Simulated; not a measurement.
**TiAu: what symmetry allows forces and stress to be**

```
CELL_PARAMETERS angstrom
3.20784 0.19934 0.02492
0.19934 3.20784 -0.02492
0.04577 -0.04577 5.92563
ATOMIC_POSITIONS crystal
Ti 0.97502 0.52498 0.89382
Ti 0.48533 0.01467 0.10377
Au 0.02868 0.47132 0.31804
Au 0.51098 0.98902 0.68437
```

The calculation used an electronic-structure code, DFT PBE, scalar-relativistic, plane waves, PAW.

Cutoff 420 eV; k points 12×12×6 on the computed 4-atom cell (Γ-centred); Gaussian smearing, width 0.10 eV; no spin polarisation.

This distorted cell has space group Cm, with 2 operations.

Without a calculation: in which directions can each atom feel a force?

A force must be left unchanged by every operation that keeps its atom in place, so it lies in the space that those operations leave fixed. Atoms that the group maps onto each other feel forces of one size.
| atom | site symmetry | operations at the site | equivalent to atom | allowed force (Cartesian) |
| --- | --- | --- | --- | --- |
| Ti1 | m | 2 | 1 | in the plane normal to (0.71, 0.71, 0.00) |
| Ti2 | m | 2 | 2 | in the plane normal to (0.71, 0.71, 0.00) |
| Au3 | m | 2 | 3 | in the plane normal to (0.71, 0.71, 0.00) |
| Au4 | m | 2 | 4 | in the plane normal to (0.71, 0.71, 0.00) |

That leaves 8 independent force components of 12, tied by 2 conditions that the forces sum to zero, so 6 remain. A relaxation in this cell that keeps the symmetry moves the atoms in these directions alone.

And the stress tensor?

It must be invariant under the point group, which leaves 4 independent components: xx = yy. Further linear relations between components hold in this frame.

Do the computed values obey this?

Yes. Forces (eV/Å):
```
Ti1  1.389 -1.389 -2.262
Ti2  1.485 -1.485  2.455
Au3 -1.792  1.792  4.903
Au4 -1.083  1.083 -5.096
```

Stress (GPa, compression positive, xx yy zz yz xz xy): 32.84 32.84 51.42 2.80 -2.80 -19.25. The program imposes the same operations on density, forces and stress, so this confirms the analysis and is no independent test of the calculation.

Spin–orbit coupling is left out, which can shift energies with elements as heavy as these.

Run time: the PBE single point behind this (4 atoms in its input) needed 43 s on one thread (processor not recorded). The program was a development build.
